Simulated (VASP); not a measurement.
The system is MgO2.

```
CELL_PARAMETERS angstrom
4.82861 0.00000 0.00000
0.00000 4.82861 0.00000
0.00000 0.00000 4.82861
ATOMIC_POSITIONS crystal
Mg 0.00000 0.00000 0.00000
Mg 0.50000 0.00000 0.50000
Mg 0.50000 0.50000 0.00000
Mg 0.00000 0.50000 0.50000
O 0.58942 0.91058 0.08942
O 0.91058 0.08942 0.58942
O 0.08942 0.58942 0.91058
O 0.41058 0.41058 0.41058
O 0.58942 0.58942 0.58942
O 0.91058 0.41058 0.08942
O 0.08942 0.91058 0.41058
O 0.41058 0.08942 0.91058
```

The cell is a database's computed one.

- Program: VASP 6.6.1
- Task: relaxation of cell and atoms
- Functional: PBE
- Potentials or basis: VASP PAW PBE potentials, release 64 (Mg, O_s)
- Cutoff: 480 eV
- k mesh: 6 × 6 × 6
- Occupations: fermi-dirac, width 0.05 eV
- Spin: no spin polarisation

At the start: pressure 6.2 GPa; volume 9.38 Å³/atom.

Q: How do energy, volume and symmetry change on relaxing?

A: Over 8 steps the energy falls by 7.3 meV/atom and the volume is 9.74 Å³/atom (+3.8 %); space group Pa-3 (No. 205, to 0.05 Å).

The path:
| step | energy change (eV) | largest force (eV/Å) | pressure (GPa) | volume (Å³) |
| --- | --- | --- | --- | --- |
| 1 | 0.0000 | 0.4999 | 6.18 | 112.58 |
| 2 | 0.0072 | 0.9007 | -3.26 | 118.58 |
| 3 | -0.0741 | 0.2616 | 1.30 | 115.39 |
| 4 | -0.0877 | 0.0292 | -0.34 | 117.21 |
| 5 | -0.0881 | 0.0154 | -0.07 | 116.94 |
| 6 | -0.0881 | 0.0105 | -0.10 | 116.97 |
| 7 | -0.0881 | 0.0150 | 0.05 | 116.87 |
| 8 | -0.0881 | 0.0034 | -0.01 | 116.92 |

Final structure:
```cif
data_structure
_symmetry_space_group_name_H-M 'P 1'
_symmetry_Int_Tables_number 1
_cell_length_a 4.8898
_cell_length_b 4.8898
_cell_length_c 4.8898
_cell_angle_alpha 90.000
_cell_angle_beta 90.000
_cell_angle_gamma 90.000
_cell_volume 116.92
loop_
_atom_site_label
_atom_site_type_symbol
_atom_site_fract_x
_atom_site_fract_y
_atom_site_fract_z
_atom_site_occupancy
Mg1 Mg 0.00000 0.00000 0.00000 1
Mg2 Mg 0.50000 0.00000 0.50000 1
Mg3 Mg 0.50000 0.50000 0.00000 1
Mg4 Mg 0.00000 0.50000 0.50000 1
O1 O 0.58989 0.91011 0.08989 1
O2 O 0.91011 0.08989 0.58989 1
O3 O 0.08989 0.58989 0.91011 1
O4 O 0.41011 0.41011 0.41011 1
O5 O 0.58989 0.58989 0.58989 1
O6 O 0.91011 0.41011 0.08989 1
O7 O 0.08989 0.91011 0.41011 1
O8 O 0.41011 0.08989 0.91011 1
```

Timing: the PBE cell relaxation behind this (12 atoms in its input) took 4.5 min of wall time on one MPI rank of Intel Xeon Platinum 8488C (Sapphire Rapids). Command: `mpirun -np 1 vasp_std > vasp.out`. The host was shared with other jobs, which can slow a run.
